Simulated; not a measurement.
# Compressing BaAu2: a fit and a missing row

BaAu2, P6/mmm, a = 4.784 Å, c = 4.109 Å. The structure is a COD entry; whether it is the stable form wasn't checked. The program: PBEsol, PAW, 420 eV, Γ-centred 12×12×10 mesh on 3 atoms, Gaussian smearing 0.10 eV; no spin polarisation. Shape and atoms are relaxed at each volume; pressure is positive in compression.

```tsv
V (Å³/atom)	P (GPa)
25.516	2.98
26.330	?
27.144	-0.01
27.959	-1.27
28.773	-2.42
```

Take V0 = 27.144 Å³/atom, count pressures from its P0 = -0.01 GPa, fit the third-order Birch–Murnaghan form to the other rows, and predict the missing pressure.

With the Eulerian strain f = ½[(V0/V)^(2/3) − 1] and y = (P − P0)/[3f(1 + 2f)^(5/2)], the form is the line y = B0 + 1.5 B0 (B0′ − 4) f. Rows (f, y): 0.02105, 42.7; -0.00976, 45.2; -0.01905, 46.5. Means f = -0.002587, y = 44.800; Σ(Δf)² = 0.0008812, ΣΔfΔy = -0.08049; the slope is their ratio. y = 44.56 − 91.35 f GPa, so B0 = 44.6 GPa and B0′ = 4 + 2 × (-91.35)/(3 × 44.56) = 2.63. At V = 26.330, f = 0.01025, y = 43.62 and P = 1.40 GPa. The run gave 1.34 GPa, so the fit is 0.06 GPa too high, 1.1 % of the span of the series, against an rms of 0.007 GPa on the fitted rows. The records show no cause, and too few rows are left to test a further term.

Spin–orbit coupling is left out, which can shift energies with elements as heavy as these.

Wall times with 3 atoms in the input, where recorded: PBEsol fixed-volume relaxation (4 runs), 47 to 52 s each; PBEsol cell relaxation, 65 s. They ran on one thread of Arm Neoverse V2. Launch command: `dft run input.yaml --threads 1 --pin off --max-ram 2560MiB --backend cpu --events-out ev --progress --plain --runs-dir out`. Each time covers all that its run computed. The hosts were shared, so the times are rough. The program was a development build.
